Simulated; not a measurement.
A plane-wave DFT run (scalar-relativistic PAW potentials unless the input names others): input and command.

```yaml
crystal:
  lattice:
    - [-2.3002311354, 2.3002311354, 1.3691433516]
    - [2.3002311354, -2.3002311354, 1.3691433516]
    - [2.3002311354, 2.3002311354, -1.3691433516]
  atoms:
    - { symbol: Si, position: [0.25, 0.75, 0.5] }
    - { symbol: Si, position: [0.5, 0.5, 0.0] }
basis:
  ecutwfc: 420
kpoints:
  mp_grid: { grid: [20, 20, 20] }
hamiltonian:
  xc: pbe
scf:
  occupations: { method: fixed }
  max_iter: 50
output:
  forces: true
  eigenvalues: true
  stress: true
```

```bash
dft run input.yaml --threads 1 --pin off --max-ram 2560MiB --backend cpu --events-out ev --progress --plain --runs-dir out
```

Abridged log:
```
Basis set: ecut = 420 eV, 557 PW (Γ), exchange–correlation on 48×48×48 points (8 copies of the dense FFT grid, shifted against one another)
Bands: 8, of which v1, the nominal top of the filled ones, is band 4 counted from 1 (3 counted from 0)
Symmetry: 16 space group operations
k-points: 641 of 8000
SCF iter   1: F=—  HF=-1269.752166 eV  |F-HF|=—  |Δ(HF+E_count)|=         —  Δρ=3.92e-3  dr2=3.79e-3  ethr=1.77e-3  ⟨swp⟩=4.4  Hψ=35684  notcnv=0  defer=976
SCF iter   2: F=—  HF=-1269.751585 eV  |F-HF|=—  |Δ(HF+E_count)|=   5.81e-4  Δρ=1.78e-3  dr2=6.91e-4  ethr=4.74e-5  ⟨swp⟩=1.9  Hψ=11116  notcnv=0  defer=1274
SCF iter   3: F=—  HF=-1269.751542 eV  |F-HF|=—  |Δ(HF+E_count)|=   4.27e-5  Δρ=1.60e-4  dr2=3.90e-6  ethr=8.64e-6  ⟨swp⟩=3.0  Hψ=8702  notcnv=0  defer=1279
SCF iter   4: F=—  HF=-1269.751546 eV  |F-HF|=—  |Δ(HF+E_count)|=   3.64e-6  Δρ=1.51e-5  dr2=7.17e-8  ethr=4.87e-8  ⟨swp⟩=1.6  Hψ=6072  notcnv=0  defer=23
SCF iter   5: F=-1269.751546 eV  HF=-1269.751546 eV  |F-HF|=1.14e-9  |Δ(HF+E_count)|=   2.27e-8  Δρ=3.73e-6  dr2=3.49e-9  ethr=8.96e-10  ⟨swp⟩=1.8  Hψ=6891  notcnv=0  defer=23
SCF iter   6: F=-1269.751546 eV  HF=-1269.751546 eV  |F-HF|=1.82e-12  |Δ(HF+E_count)|=   1.14e-9  Δρ=1.63e-7  dr2=3.70e-12  ethr=4.36e-11  ⟨swp⟩=3.0  Hψ=27991  notcnv=0
SCF 1 converged in 6 iterations: F = -1269.751546 eV  dr2 = 3.70e-12
SCF converged after 6 iterations
Free energy (F): -1269.751546 eV
Harris-Foulkes:  -1269.751546 eV  (|F-HF|=1.82e-12)
Internal energy: -1269.751546 eV  (E = F + TS)
E sigma→0 (E₀):  -1269.751546 eV
Fermi energy:    13.432866 eV
--- Forces (eV/Å), atoms counted from 1 ---
  atom   1  Si     0.00000000     0.00000000     0.00000000
  atom   2  Si     0.00000000     0.00000000     0.00000000
--- Stress (GPa, compression-positive) ---
       23.408559       0.000000       0.000000
        0.000000      23.408559       0.000000
        0.000000       0.000000      -1.429123
  P = ⅓ Tr σ = 15.1293 GPa (151.293 kbar)
```

Problem. What is wrong with this input?

Solution. The fault is fixed occupations on a metal: they fill the same number of bands at every k-point, while the true filling differs from point to point (scf.occupations: {"method": "gaussian", "width": 0.15} → {"method": "fixed"}, the first being the value of the sound run). Setting it back cures it. The log, from which this was withheld above, says: «WARN: a fill by count may have filled part of one level: at k-index 550 the highest filled band, 7.592357 eV, and the lowest empty band, 7.592357 eV, stand 7.994e-15 eV apart, within the solve's uncertainty, 3.162e-4 eV. If they are one level, whatever splits it, however little, can move the result. A smearing (`scf.occupations.method` with a `width`) well over the split that the run's distortions make …» The run converged all the same, with an energy at zero smearing 603 meV/atom above the reference's, pressure 15.13 GPa, largest force 0.000 eV/Å, no gap on the mesh, so convergence alone doesn't show that an input is right. A reference run from the same start on usual settings converged with pressure 8.93 GPa, largest force 0.000 eV/Å, no gap on the mesh.

It took 26 s on 1 thread of AMD EPYC (Zen 3) (shared host), peak memory 0.44 GiB.